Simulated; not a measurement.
Cr:

```
Cr
1.0
     2.71400    0.00000    0.00000
    -1.35700    2.35039    0.00000
     0.00000    0.00000    4.41000
Cr
2
Cartesian
  1.3570 0.7835 3.3075
  0.0000 1.5669 1.1025
```

This isn't the form of Cr at room conditions, which is bcc.

Program: an electronic-structure code. Alike in all runs: task single point; level PBE; potentials or basis built-in PAW; cell as given; cutoff (eV) 420; smearing fermi-dirac 0.05 eV.

Problem. Order these runs on this cell by their pressure, lowest first.
A. spin collinear, ferromagnetic start; fixed moment (μB) 9.0; k mesh 9 × 9 × 5
B. spin collinear, ferromagnetic start; fixed moment (μB) 12.0; k mesh 9 × 9 × 5
C. spin collinear, ferromagnetic start; k mesh 11 × 11 × 6
D. spin off; k mesh 11 × 11 × 6
E. spin collinear, ferromagnetic start; fixed moment (μB) 6.0; k mesh 9 × 9 × 5

Solution. D (-27.6 GPa), C (-25.5 GPa), E (7.2 GPa), A (51.1 GPa), B (105.7 GPa).

Caveats: the total moment is fixed, so each spin has its own Fermi level (some runs); the thresholds are loose for stress (some runs); the pressure on the cell as given is tens of GPa (some runs).

Timing: 5 timed runs behind this (PBE single point; inputs of 2 atoms) took 0.74 to 9.9 s of wall time each (median 1.2 s), on 2 threads of Arm Neoverse V2. The hosts were shared with other jobs. The program was a development build.
